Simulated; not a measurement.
## Strain response of Ti₂Sn

The calculation used DFT PBEsol, scalar-relativistic, plane waves, PAW. (420 eV cutoff, 12×12×6 k-mesh, Gaussian smearing of 0.10 eV, no spin polarisation)

Starting point, cell and atoms relaxed:

```
Ti Sn
1.0
     4.69311    0.00000    0.00000
    -2.34655    4.06435    0.00000
     0.00000    0.00000    5.56542
Ti Sn
4 2
Direct
  0.33333 0.66667 0.75000
  0.66667 0.33333 0.25000
  0.00000 0.00000 0.00000
  0.00000 0.00000 0.50000
  0.33333 0.66667 0.25000
  0.66667 0.33333 0.75000
```

Deformation: shear that moves c along a by the strain times its height over the a-b plane, the cell held and the atoms relaxed, all within the symmetry that the strain leaves. Energies are extrapolated to zero smearing.

| strain (%) | ΔE (meV/atom) | a (Å) | b (Å) | c (Å) |
| --- | --- | --- | --- | --- |
| +0.0 | 0.0 | 4.693 | 4.693 | 5.565 |
| +1.0 | 0.3 | 4.693 | 4.693 | 5.566 |
| +2.0 | 1.2 | 4.693 | 4.693 | 5.567 |
| +3.0 | 2.7 | 4.693 | 4.693 | 5.568 |
| +4.0 | 4.9 | 4.693 | 4.693 | 5.570 |
| +6.0 | 11.0 | 4.693 | 4.693 | 5.575 |

(1) What stiffness (1/V) d²E/dε² at zero strain does a cubic fit over all points give?

## Answers

(1) A cubic fit gives (1/V) d²E/dε² = 56 GPa at zero strain (the shear constant for this plane and direction).

Wall-clock times with 6 atoms in the input, where recorded: PBEsol single point, 19 s; PBEsol relaxation (5 runs), 2.1 to 5.5 min each. They ran on one thread of Arm Neoverse V1. Launch command: `dft run input.yaml --threads 1 --pin off --max-ram 2560MiB --backend cpu --events-out ev --progress --plain --runs-dir out`. This isn't a like-for-like benchmark. The hosts were shared, and the program was a development build.
